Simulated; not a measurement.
C2H2 in its lowest state found on the top face of a (100) slab of Ir (Fm-3m (No. 225)), 4 planes, outer planes Ir (top) and Ir (bottom); 1 a cell of 29.96 Å², its atoms last:

```
Ir C H
1.0
     5.47394    0.00000    0.00000
     0.00000    5.47394    0.00000
     0.00000    0.00000   23.80599
Ir C H
16 2 2
Direct
  0.25000 0.25000 0.33605
  0.25000 0.75000 0.33605
  0.75000 0.25000 0.33605
  0.75000 0.75000 0.33605
  0.50000 0.50000 0.41735
  0.50000 0.00000 0.41735
  0.00000 0.50000 0.41735
  0.00000 0.00000 0.41735
  0.75108 0.74916 0.49860
  0.75023 0.24979 0.49877
  0.24998 0.75005 0.49888
  0.25080 0.24896 0.49860
  0.98662 0.01334 0.58018
  0.00452 0.50217 0.57908
  0.49791 0.99549 0.57908
  0.50564 0.49431 0.57553
  0.08370 0.73338 0.64316
  0.26676 0.91627 0.64318
  0.97781 0.70437 0.68177
  0.29550 0.02240 0.68177
```

Computed with DFT PBE, scalar-relativistic, plane waves, PAW. Plane waves to 420 eV, a k mesh through Γ of 4×4×1 on the computed 20-atom cell and Gaussian smearing (0.10 eV); no spin polarisation. A dipole correction removes the field between periodic images along c.

The clean top face has a work function of 5.60 eV. Adsorption changes the slab's dipole along +c by Δp = +0.2082 e·Å a cell (+1.00 D an adsorbate).

**Question.** What change of work function does the Helmholtz equation give?

**Answer.** A sheet of dipoles makes a step in an electron's potential energy of −e·Δp/(ε0·A), and e/ε0 = 180.95 eV·Å for Δp in e·Å: −180.95 × (0.2082)/29.96 = -1.26 eV. This is the change of φ(top) − φ(bottom). If the bottom face is unmoved, φ(top) becomes 4.34 eV.

**Question.** How does that compare with the calculation?

**Answer.** φ(top) changes by -1.29 eV and φ(bottom) by -0.03 eV, so their difference changes by -1.26 eV. The bottom face hardly moves.

**Question.** What does the sign say about the electrons?

**Answer.** The change of dipole points out of the surface, so the work function falls. The molecule's own dipole can set this sign. Δp also holds the adsorbate's own dipole and the moves of the surface atoms, so it isn't a charge transfer alone.

Spin-orbit coupling is left out, which matters for the bands of heavy elements.

Wall times, where recorded: PBE cell relaxation, 2.8 s; PBE single point (3 runs, 4 to 20 atoms), 2.4 to 38 s each; PBE relaxation (4 runs, 4 to 20 atoms), 8.4 s to 36 min each. They ran on 4 threads of various Arm Neoverse and Intel Xeon processors. Launch command of the longest: `dft run input.yaml --threads 4 --pin off --max-ram 10240MiB --backend cpu --events-out ev --progress --plain --runs-dir out`. The times give a sense of scale, and aren't a controlled comparison. The hosts were shared, so the times are rough. The program was a development build.
